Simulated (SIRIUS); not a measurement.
# SiO2 (P6_322) in SIRIUS: single point with PBE

Aim: the single point of SiO2 with PBE.

All numbers are computed with SIRIUS 7.12.0; they aren't measurements. Logs are shortened: lines on timing, memory, paths and dates and some standing lists are left out, and cuts for length are marked. The log counts tension as positive stress, the text compression.

## (1) The undisturbed crystal

Symmetry: P6_322, No. 182, hexagonal system. Conventional cell: a = 5.069 Å, b = 5.069 Å, c = 8.558 Å, α = 90.00°, β = 90.00°, γ = 120.00°. Around Si (site symmetry 3) lie 4 O at 1.60 to 1.61 Å. O (site symmetry 2) is surrounded by 2 Si at 1.61 Å. O (site symmetry 32) has 2 Si at 1.60 Å as nearest neighbours.

The cell comes from a database or a generator and needn't be the stable form of this composition.

## (2) Single point, PBE (atoms moved at random, drawn with an rms of 0.05 Å)

Contents of sirius.json:

```json
{
  "control": {
    "processing_unit": "cpu",
    "verbosity": 2,
    "num_bands_to_print": 44,
    "print_forces": true,
    "print_stress": true
  },
  "parameters": {
    "electronic_structure_method": "pseudopotential",
    "xc_functionals": ["XC_GGA_X_PBE", "XC_GGA_C_PBE"],
    "gk_cutoff": 9.2,
    "pw_cutoff": 18.4,
    "ngridk": [6, 6, 3],
    "shiftk": [0, 0, 0],
    "smearing": "fermi_dirac",
    "smearing_width": 0.0018374661,
    "num_bands": 44,
    "num_mag_dims": 0,
    "num_dft_iter": 100,
    "energy_tol": 1e-08,
    "density_tol": 1e-06
  },
  "iterative_solver": {
    "type": "davidson",
    "min_tolerance": 1e-10
  },
  "mixer": {
    "type": "anderson",
    "beta": 0.7,
    "max_history": 8
  },
  "settings": {
    "tol_ne": 1e-10,
    "pseudo_grid_cutoff": 6.5
  },
  "unit_cell": {
    "lattice_vectors": [
      [9.579161354757, 0.0, 0.0],
      [-4.789580677284, 8.295797080167, 0.0],
      [0.0, 0.0, 16.173199381348]
    ],
    "atom_coordinate_units": "lattice",
    "atom_types": ["Si", "O"],
    "atom_files": {
      "O": "O.json",
      "Si": "Si.json"
    },
    "atoms": {
      "Si": [
        [0.338477, 0.669353, 0.43552],
        [0.341846, 0.678157, 0.062931],
        [0.66136, 0.32593, 0.559467],
        [0.656044, 0.327225, 0.932995]
      ],
      "O": [
        [0.406988, -0.004535, -0.001264],
        [0.342936, 0.678032, 0.252789],
        [0.664495, 0.326899, 0.754205],
        [0.007453, 0.585744, 0.504209],
        [0.576504, 0.584635, 0.000523],
        [0.574599, -0.005829, 0.497238],
        [0.422423, 0.429183, 0.494606],
        [-0.003182, 0.416853, 0.00328]
      ]
    }
  }
}
```

Potentials or basis: PseudoDojo 0.4.1 PBE standard (scalar relativistic).

Command:

```sh
$ upf_to_json O.upf
$ upf_to_json Si.upf
$ OMP_NUM_THREADS=4 sirius.scf --input=sirius.json --output=out.json --task=0
```

The log of the run:

```text
[info] SIRIUS version : 7.12.0
[info] number of MPI ranks           : 1
[info] MPI grid                      : 1 1
[info] maximum number of OMP threads : 4
[fft] FFT context for density and potential
[fft] =====================================
[fft]   comm size                             : 1
[fft]   plane wave cutoff                     : 18.4
[fft]   grid size                             : 60 60 100   total : 360000
[fft]   grid limits                           : -29 30   -29 30   -49 50
[fft]   number of G-vectors within the cutoff : 67512
[fft]   local number of G-vectors             : 67512
[fft]   number of G-shells                    : 6458
[fft] FFT context for coarse grid
[fft] =====================================
[fft]   comm size                             : 1
[fft]   plane wave cutoff                     : 18.4
[fft]   grid size                             : 60 60 100   total : 360000
[fft]   grid limits                           : -29 30   -29 30   -49 50
[fft]   number of G-vectors within the cutoff : 67512
[fft]   local number of G-vectors             : 67512
[fft]   number of G-shells                    : 6458
[unit cell] lattice vectors
[unit cell]   a1 :       9.5791613548      0.0000000000      0.0000000000
[unit cell]   a2 :      -4.7895806773      8.2957970802      0.0000000000
[unit cell]   a3 :       0.0000000000      0.0000000000     16.1731993813
[unit cell] reciprocal lattice vectors
[unit cell]   b1 :       0.6559222749      0.3786969020     -0.0000000000
[unit cell]   b2 :       0.0000000000      0.7573938039      0.0000000000
[unit cell]   b3 :       0.0000000000     -0.0000000000      0.3884936529
[unit cell] unit cell volume :      1285.23205768 [a.u.^3]
[unit cell] 1/sqrt(omega)    :         0.02789390
[unit cell] MT volume        :         0.00000000 ( 0.00%)
[unit cell] IT volume        :      1285.23205768 (100.00%)
[unit cell] number of atom types : 2
[unit cell] type id : 0 symbol : Si mt_radius :  15.090000 num_atoms : 4
[unit cell] type id : 1 symbol :  O mt_radius :   9.350000 num_atoms : 8
[unit cell] total number of atoms : 12
[unit cell] number of symmetry classes : 12
[unit cell] number of PAW atoms : 0
[unit cell] atom id  type id  class id             position                      vector_field
[unit cell] ------------------------------------------------------------------------------------------
[unit cell]      0        0        0      0.33848   0.66935   0.43552      0.00000   0.00000   0.00000
[unit cell]      1        0        1      0.34185   0.67816   0.06293      0.00000   0.00000   0.00000
[unit cell]      2        0        2      0.66136   0.32593   0.55947      0.00000   0.00000   0.00000
[unit cell]      3        0        3      0.65604   0.32722   0.93300      0.00000   0.00000   0.00000
[unit cell]      4        1        4      0.40699  -0.00453  -0.00126      0.00000   0.00000   0.00000
[unit cell]      5        1        5      0.34294   0.67803   0.25279      0.00000   0.00000   0.00000
[unit cell]      6        1        6      0.66449   0.32690   0.75421      0.00000   0.00000   0.00000
[unit cell]      7        1        7      0.00745   0.58574   0.50421      0.00000   0.00000   0.00000
[unit cell]      8        1        8      0.57650   0.58464   0.00052      0.00000   0.00000   0.00000
[unit cell]      9        1        9      0.57460  -0.00583   0.49724      0.00000   0.00000   0.00000
[unit cell]     10        1       10      0.42242   0.42918   0.49461      0.00000   0.00000   0.00000
[unit cell]     11        1       11     -0.00318   0.41685   0.00328      0.00000   0.00000   0.00000
[unit cell] atom id         position (Cartesian, a.u.)
[unit cell] ---------------------------------------------
[unit cell]      0       0.036406    5.552817    7.043752
[unit cell]      1       0.026510    5.625853    1.017796
[unit cell]      2       4.774206    2.703849    9.048371
[unit cell]      3       4.717081    2.714592   15.089514
[unit cell]      4       3.920324   -0.037621   -0.020443
[unit cell]      5       0.037550    5.624816    4.088407
[unit cell]      6       4.799596    2.711888   12.197908
[unit cell]      7      -2.734075    4.859213    8.154673
[unit cell]      8       2.722268    4.850013    0.008459
[unit cell]      9       5.532095   -0.048356    8.041929
[unit cell]     10       1.990851    3.560415    7.999361
[unit cell]     11      -2.027032    3.458128    0.053048
[unit cell] class id : 0 atom id : 0
[unit cell] class id : 1 atom id : 1
[unit cell] class id : 2 atom id : 2
[... 419 lines left out ...]
[find] Total energy                   :    -149.79619100 (Ha),    -299.59238200 (Ry)
[find] Free energy (E-TS)             :    -149.79619100 (Ha),    -299.59238200 (Ry)
[find] band gap (eV)                  :       5.43127856
[find] Efermi                         :       0.17117078
[ground_state] === stress tensor components [kbar] ===
[ground_state] === stress_kin ===
[ground_state] -14986.994977  -18.369702   -2.437644
[ground_state]   -18.369702-14963.225903    0.636360
[ground_state]    -2.437644    0.636360-14979.428346
[ground_state] === stress_har ===
[ground_state] -5277.625098   40.513179   -1.802271
[ground_state]    40.513179-5519.397006    3.004329
[ground_state]    -1.802271    3.004329-4789.077316
[ground_state] === stress_ewald ===
[ground_state]  5581.141659  264.297855   24.135336
[ground_state]   264.297855 4895.220335   38.584380
[ground_state]    24.135336   38.584380 5835.324578
[ground_state] === stress_vloc ===
[ground_state]  7940.300471 -268.620593  -18.047269
[ground_state]  -268.620593 8807.460321  -36.159794
[ground_state]   -18.047269  -36.159794 7144.928074
[ground_state] === stress_xc ===
[ground_state]  1158.940493    0.776691    0.082837
[ground_state]     0.776691 1157.606880    0.109416
[ground_state]     0.082837    0.109416 1157.853438
[ground_state] === stress_core ===
[ground_state]  1583.994357   -1.184296   -0.143138
[ground_state]    -1.184296 1585.994901   -0.295109
[ground_state]    -0.143138   -0.295109 1586.619989
[ground_state] === stress_nonloc ===
[ground_state]  3993.410249    7.900444    0.881530
[ground_state]     7.900444 3980.729555    0.818318
[ground_state]     0.881530    0.818318 3987.303183
[ground_state] === stress_us_nl ===
[ground_state]  3993.410249    7.900444    0.881530
[ground_state]     7.900444 3980.729555    0.818318
[ground_state]     0.881530    0.818318 3987.303183
[ground_state] === stress_total ===
[ground_state]    -6.832845   25.313577    2.669380
[ground_state]    25.313577  -55.610918    6.697901
[ground_state]     2.669380    6.697901  -56.476402
[ground_state] ==== total Forces in Ha/bohr =====
[ground_state] atom:    0, force:      -0.0356758     -0.0104627     -0.0004880
[ground_state] atom:    1, force:      -0.0322967     -0.0446871      0.0148737
[ground_state] atom:    2, force:       0.0053645      0.0285396      0.0161361
[ground_state] atom:    3, force:       0.0183012      0.0247595      0.0743371
[ground_state] atom:    4, force:      -0.0090108      0.0290534     -0.0087256
[ground_state] atom:    5, force:      -0.0019904      0.0009142     -0.0382748
[ground_state] atom:    6, force:      -0.0041356     -0.0016136     -0.0886740
[ground_state] atom:    7, force:      -0.0196787     -0.0171297      0.0054364
[ground_state] atom:    8, force:       0.0321844     -0.0141450     -0.0148543
[ground_state] atom:    9, force:       0.0115942      0.0414699      0.0176233
[ground_state] atom:   10, force:       0.0442962     -0.0393330      0.0235726
[ground_state] atom:   11, force:      -0.0089529      0.0026345     -0.0010043
[ground_state] ==== ultrasoft contribution from Qij =====
[ground_state] atom:    0, force:       0.0000000      0.0000000      0.0000000
[ground_state] atom:    1, force:       0.0000000      0.0000000      0.0000000
[ground_state] atom:    2, force:       0.0000000      0.0000000      0.0000000
[ground_state] atom:    3, force:       0.0000000      0.0000000      0.0000000
[ground_state] atom:    4, force:       0.0000000      0.0000000      0.0000000
[ground_state] atom:    5, force:       0.0000000      0.0000000      0.0000000
[ground_state] atom:    6, force:       0.0000000      0.0000000      0.0000000
[ground_state] atom:    7, force:       0.0000000      0.0000000      0.0000000
[ground_state] atom:    8, force:       0.0000000      0.0000000      0.0000000
[ground_state] atom:    9, force:       0.0000000      0.0000000      0.0000000
[ground_state] atom:   10, force:       0.0000000      0.0000000      0.0000000
[ground_state] atom:   11, force:       0.0000000      0.0000000      0.0000000
[ground_state] ==== non-local contribution from Beta-projector =====
[ground_state] atom:    0, force:      -0.0361237     -0.0097986      0.0061884
[ground_state] atom:    1, force:      -0.0289108     -0.0321012      0.0355298
[ground_state] atom:    2, force:      -0.0071434      0.0203872      0.0348684
[ground_state] atom:    3, force:       0.0004586      0.0192764      0.0701648
[ground_state] atom:    4, force:       0.4165334      0.0046768      0.0143579
[ground_state] atom:    5, force:      -0.0100342     -0.0167652      0.0220321
[ground_state] atom:    6, force:      -0.0533993     -0.0089048      0.0357787
[ground_state] atom:    7, force:       0.1592936     -0.3561082     -0.0588659
[ground_state] atom:    8, force:      -0.2223088     -0.2878940     -0.0019341
[ground_state] atom:    9, force:      -0.3596920      0.0314624      0.0182037
[ground_state] atom:   10, force:       0.1751420      0.2779115      0.0267660
[ground_state] atom:   11, force:      -0.1894101      0.3156407     -0.0342809
[ground_state] ==== contribution from local potential =====
[ground_state] atom:    0, force:       0.1899319      0.1273512      0.0396791
[ground_state] atom:    1, force:       0.0839685      0.0925940     -0.1695420
[ground_state] atom:    2, force:       0.0441753     -0.0357669     -0.1863716
[ground_state] atom:    3, force:       0.0165134     -0.0907607     -0.1426654
[ground_state] atom:    4, force:       1.5999431     -0.1457725      0.0858012
[ground_state] atom:    5, force:       0.0405423     -0.0432729      0.3224918
[ground_state] atom:    6, force:      -0.0317248      0.0080362      0.5202114
[ground_state] atom:    7, force:       0.8992552     -1.0723177     -0.2685434
[ground_state] atom:    8, force:      -0.9413879     -1.0969059      0.1233867
[ground_state] atom:    9, force:      -1.4556579     -0.4045468     -0.1980647
[ground_state] atom:   10, force:       0.3225010      1.4497835     -0.1708577
[ground_state] atom:   11, force:      -0.6188883      1.2523098     -0.1168976
[ground_state] ==== contribution from core density =====
[ground_state] atom:    0, force:       0.0031232      0.0009555     -0.0006050
[ground_state] atom:    1, force:       0.0023223      0.0025746     -0.0026901
[ground_state] atom:    2, force:       0.0006014     -0.0016022     -0.0026353
[ground_state] atom:    3, force:      -0.0000617     -0.0016064     -0.0059873
[ground_state] atom:    4, force:      -0.0101175     -0.0014468     -0.0000072
[ground_state] atom:    5, force:       0.0003974      0.0004126      0.0012175
[ground_state] atom:    6, force:       0.0016338      0.0003083      0.0031270
[ground_state] atom:    7, force:      -0.0033122      0.0100636      0.0013542
[ground_state] atom:    8, force:       0.0041698      0.0080656      0.0007481
[ground_state] atom:    9, force:       0.0085441     -0.0023597     -0.0011337
[ground_state] atom:   10, force:      -0.0062947     -0.0053700     -0.0017264
[ground_state] atom:   11, force:       0.0054168     -0.0085093      0.0008597
[ground_state] ==== Ewald forces from ions =====
[ground_state] atom:    0, force:      -0.1926072     -0.1289708     -0.0457505
[ground_state] atom:    1, force:      -0.0896768     -0.1077546      0.1515760
[ground_state] atom:    2, force:      -0.0322689      0.0455215      0.1702746
[ground_state] atom:    3, force:       0.0013910      0.0978501      0.1528250
[ground_state] atom:    4, force:      -2.0153698      0.1715958     -0.1088775
[ground_state] atom:    5, force:      -0.0328958      0.0605398     -0.3840162
[ground_state] atom:    6, force:       0.0793549     -0.0010533     -0.6477910
[ground_state] atom:    7, force:      -1.0749153      1.4012328      0.3314915
[ground_state] atom:    8, force:       1.1917113      1.3625893     -0.1370550
[ground_state] atom:    9, force:       1.8184001      0.4169140      0.1986179
[ground_state] atom:   10, force:      -0.4470521     -1.7616579      0.1693907
[ground_state] atom:   11, force:       0.7939287     -1.5568067      0.1493145
[~DFT_ground_state] local op. applied: 108253
[~DFT_ground_state] evp. work count: 10002.8
[~DFT_ground_state] number of iterative solver steps: 3982
```

Run time: 5.3 min. Hardware: 4 threads of Intel Xeon 6975P-C (Granite Rapids), shared host; peak memory 4.4 GiB.

What came out:

```
Free energy            : -4076.1620 eV
Pressure               : 4.0 GPa
Largest force          : 4.566 eV/Å
Band gap on the k mesh : 5.43 eV
```

Forces on the atoms (eV/Å):
```
Si  -1.835 -0.538 -0.025
Si  -1.661 -2.298  0.765
Si   0.276  1.468  0.830
Si   0.941  1.273  3.823
O   -0.463  1.494 -0.449
O   -0.102  0.047 -1.968
O   -0.213 -0.083 -4.560
O   -1.012 -0.881  0.280
O    1.655 -0.727 -0.764
O    0.596  2.132  0.906
O    2.278 -2.023  1.212
O   -0.460  0.135 -0.052
```

Caveat: an odd mesh through Γ misses points on the zone boundary, where band edges often lie.
